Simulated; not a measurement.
**Where the states of CaSn₃ lie**

```
Ca Sn
1.0
     4.73200    0.00000    0.00000
     0.00000    4.73200    0.00000
     0.00000    0.00000    4.73200
Ca Sn
1 3
Direct
  0.00000 0.00000 0.00000
  0.00000 0.50000 0.50000
  0.50000 0.00000 0.50000
  0.50000 0.50000 0.00000
```

The cell is COD entry 5910066, as deposited and not checked against the literature; nothing was relaxed. It is an old determination, and later ones may differ.

No spin–orbit coupling, which matters for the heavy atoms here.

Computed with DFT, PBE, all-electron LAPW, scalar-relativistic.

The runs use a Γ-centred 9×9×9 k mesh, Fermi–Dirac smearing of 0.08 eV, basis error target 1 meV/atom, no spin polarisation.

States per eV and cell, averaged over 0.4 eV, from -9.8 to 2.4 eV, with energies (bin centres) from the Fermi level; empty bins are left out. 

| E (eV) | total |
| --- | --- |
| -9.7 | 0.67 |
| -9.3 | 1.04 |
| -8.9 | 1.09 |
| -8.5 | 0.85 |
| -8.1 | 0.69 |
| -7.7 | 1.04 |
| -7.3 | 2.07 |
| -6.9 | 1.92 |
| -6.5 | 1.54 |
| -6.1 | 1.16 |
| -5.7 | 1.06 |
| -5.3 | 0.86 |
| -4.9 | 0.51 |
| -4.5 | 0.09 |
| -4.1 | 0.35 |
| -3.7 | 1.17 |
| -3.3 | 1.74 |
| -2.9 | 2.14 |
| -2.5 | 2.41 |
| -2.1 | 2.54 |
| -1.7 | 1.95 |
| -1.3 | 2.72 |
| -0.9 | 1.56 |
| -0.5 | 2.59 |
| -0.1 | 0.82 |
| 0.3 | 2.02 |
| 0.7 | 2.01 |
| 1.1 | 2.65 |
| 1.5 | 1.98 |
| 1.9 | 2.64 |
| 2.3 | 2.21 |

Time and hardware: the run behind this (4 atoms in its input) took 51 s of wall time on one thread (processor not recorded). The program was a development build.
